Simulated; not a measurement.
The system is Nb2AsC.

```
CELL_PARAMETERS angstrom
3.35724 0.00000 0.00000
-1.67862 2.90746 0.00000
0.00000 0.00000 11.93196
ATOMIC_POSITIONS crystal
Nb 0.33333 0.66667 0.09467
Nb 0.66667 0.33333 0.59467
Nb 0.66667 0.33333 0.90533
Nb 0.33333 0.66667 0.40533
As 0.33333 0.66667 0.75000
As 0.66667 0.33333 0.25000
C 0.00000 0.00000 0.00000
C 0.00000 0.00000 0.50000
```

The cell comes from a database or a generator and needn't be the stable form of this composition.

Base run:

```yaml
Program: an electronic-structure code
Functional: PBEsol
Potentials_or_basis: built-in PAW
Cutoff: "420 eV (not typed: the program's choice for these potentials)"
k_mesh: 9 × 9 × 3
Occupations: fermi-dirac, width 0.05 eV
Spin: no spin polarisation
Hubbard_terms: Nb d U = 4 eV
```

Its results: band gap on the k mesh none (metal or under the smearing width); pressure -6.1 GPa; largest force 0.442 eV/Å.

**Question.** The run is repeated on the same cell with these changes: hubbard terms from Nb d U = 4 eV to Nb d U = 2 eV. What comes out?

**Answer.** Band gap on the k mesh none (metal or under the smearing width); pressure -7.1 GPa; largest force 0.402 eV/Å.

Caveats: U without spin polarisation on a metal has little footing; the PAW data sets come from PBE, with cores solved anew for the run's functional, which leaves a small shift of forces and pressure; the U is typed as a test and isn't derived for this compound.

Time and hardware: of two timed runs behind this (PBEsol+U band structure; inputs of 8 atoms), the shorter needed 9.9 s of wall time and the longer 14 s, on 4 threads of Arm Neoverse V2. Launch command: `dft run input.yaml --threads 4 --pin off --max-ram 11264MiB --backend cpu --events-out ev --progress --plain --runs-dir out`. The hosts were shared with other jobs. The program was a development build.
